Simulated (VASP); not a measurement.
CaCl2:

```
CELL_PARAMETERS angstrom
6.40524 0.00000 0.00000
0.00000 6.40524 0.00000
0.00000 0.00000 4.18433
ATOMIC_POSITIONS crystal
Ca 0.00000 0.00000 0.00000
Ca 0.50000 0.50000 0.50000
Cl 0.19680 0.80320 0.50000
Cl 0.30320 0.30320 0.00000
Cl 0.80320 0.19680 0.50000
Cl 0.69680 0.69680 0.00000
```

The cell comes from a database or a generator and needn't be the stable form of this composition.

Base run:

- Program: VASP 6.6.1
- Functional: PBE
- Potentials or basis: VASP PAW PBE potentials, release 64 (Ca_sv, Cl)
- Cutoff: 520 eV
- k mesh: 4 × 4 × 7
- Occupations: fermi-dirac, width 0.05 eV
- Spin: no spin polarisation

Its results: band gap on the k mesh 5.36 eV, direct.

Question: The run is repeated on the same cell with these changes: functional from PBE to PBEsol. What comes out?

Answer: Band gap on the k mesh 5.25 eV, direct.

Wall time of the runs with 6 atoms in the input: PBEsol band structure, 4 min; PBE band structure, 7.9 min. They ran on one MPI rank of Intel Xeon Platinum 8375C (Ice Lake). Each time covers all that its run computed. The hosts were shared with other jobs.
